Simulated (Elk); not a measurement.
Crystal: GaN.

```xyz
2
Lattice="0.0000 2.1352 2.1352 2.1352 0.0000 2.1352 2.1352 2.1352 0.0000" Properties=species:S:1:pos:R:3 pbc="T T T"
Ga    0.0000    0.0000    0.0000
N     2.1352    2.1352    2.1352
```

Measurements of this composition are mostly on another form, of space group No. 186.

Base run:

| Item | Value |
| --- | --- |
| Program | Elk 11.2.3 (patched build) |
| Functional | TB-mBJ |
| Potentials or basis | APW+lo |
| rgkmax | 8 |
| k mesh | 11 × 11 × 11 |
| Occupations | fermi-dirac, width 0.05 eV |
| Spin | no spin polarisation |

Its results: band gap on the k mesh 2.34 eV, indirect (least direct gap 3.51 eV).

Problem. The run is repeated on the same cell with these changes: functional from TB-mBJ to PBEsol. What comes out?

Solution. Band gap on the k mesh 0.48 eV, indirect (least direct gap 2.37 eV).

Caveats: the mesh misses the band edges, which the band path finds closer together; some core charge leaks from the spheres; this is a model potential without an energy functional, so only levels have meaning (some runs).

Wall time of the runs with 2 atoms in the input: PBEsol band structure, 14 s; TB-mBJ band structure, 75 s. They ran on 2 threads of Arm Neoverse V2. Launch command: `OMP_NUM_THREADS=2 elk`. Each time covers all that its run computed. The hosts were shared with other jobs.
